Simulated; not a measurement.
**EuSe: equation of state**

The task here is to estimate one member of a computed series from the others.

Program: an electronic-structure code. Level of theory: DFT PBEsol, scalar-relativistic. These are calculated values, not measurements.

### The system as given

Symmetry: Fm-3m, No. 225, cubic system. Conventional cell: a = 6.129 Å, b = 6.129 Å, c = 6.129 Å, α = 90.00°, β = 90.00°, γ = 90.00°. Eu (site symmetry m-3m) is surrounded by 6 Se at 3.06 Å. Se (site symmetry m-3m) is surrounded by 6 Eu at 3.06 Å.

Coordinates:

```cif
data_structure
_symmetry_space_group_name_H-M 'Fm-3m'
_symmetry_Int_Tables_number 225
_cell_length_a 6.1287
_cell_length_b 6.1287
_cell_length_c 6.1287
_cell_angle_alpha 90.000
_cell_angle_beta 90.000
_cell_angle_gamma 90.000
_cell_volume 230.20
loop_
_atom_site_label
_atom_site_type_symbol
_atom_site_symmetry_multiplicity
_atom_site_Wyckoff_symbol
_atom_site_fract_x
_atom_site_fract_y
_atom_site_fract_z
_atom_site_occupancy
Eu1 Eu 4 a 0.00000 0.00000 0.00000 1
Se1 Se 4 b 0.50000 0.00000 0.00000 1
```

The file gives the conventional cell by its symmetry; the runs use the cell typed in the input.

Structure from a Materials Project entry, not relaxed further.

Atoms are numbered in the order of the input: Eu1, Se2.

Set-up of the first run:

input.yaml reads:

```yaml
crystal:
  lattice:
    - [0.0, 3.0229528998, 3.0229528998]
    - [3.0229528998, 0.0, 3.0229528998]
    - [3.0229528998, 3.0229528998, 0.0]
  atoms:
    - { symbol: Eu, position: [0.0, 0.0, 0.0], spin: 7.0 }
    - { symbol: Se, position: [0.5, 0.5, 0.5] }
magnetization:
  spin_polarized: true
kpoints:
  mp_grid: { grid: [9, 9, 9] }
scf:
  occupations: { method: fermi_dirac, width: 0.03 }
hamiltonian:
  xc: pbesol
  pseudopotentials: { kind: all_electron, lapw: { basis_error: 0.001 } }
output:
  forces: true
  stress: true
  eigenvalues: true
```

Command:

```
$ dft run input.yaml --threads 1 --pin off --max-ram 3072MiB --backend cpu --events-out ev --progress --plain --runs-dir out
```

Steps of the session up to this table: Volume × 0.96, LAPW; Volume × 0.96, PAW; Volume × 0.96, crystal datasets; Volume × 0.98, LAPW; Volume × 0.98, PAW; Volume × 1.02, LAPW; Volume × 1.02, PAW; Volume × 1.04, LAPW; Volume × 1.04, PAW; Volume × 1.04, crystal datasets.

One of the session's tables, all rows but one given; the rest of the session is left out.

| method | volume (Å³/atom) | pressure (GPa) | moment Eu1 (μB) |
| --- | --- | --- | --- |
| LAPW | 27.624 | -1.53 | 6.88 |
| LAPW | 28.200 | -2.40 | 6.89 |
| LAPW | 28.776 | -3.18 | 6.89 |
| LAPW | 29.351 | -3.86 | 6.90 |
| LAPW | 29.927 | -4.45 | 6.91 |
| PAW | 27.624 | -1.64 | 6.76 |
| PAW | 28.200 | -2.50 | 6.77 |
| PAW | 28.776 | -3.27 | 6.78 |
| PAW | 29.351 | -3.95 | 6.79 |
| PAW | 29.927 | -4.54 | 6.80 |
| crystal datasets | 27.624 | -1.54 | 6.76 |
| crystal datasets | 28.776 | ? | ? |
| crystal datasets | 29.927 | -4.45 | 6.81 |

Estimate the missing values for crystal datasets, 28.776.

As computed: pressure (GPa): -3.18; moment Eu1 (μB): 6.78.

Caveats from the session: No U acts on the open f shell, so these are results of the method and may differ from the real material's. Warnings in the runs' records: gradients without spin orbit, crystal datasets made.

Cost: 13 timed runs behind this (inputs of 2 atoms) needed 5.8 to 33 s of wall time each (median 17 s), on one thread of AMD EPYC 9R45 (Zen 5). The hosts were shared, and the program was a development build.
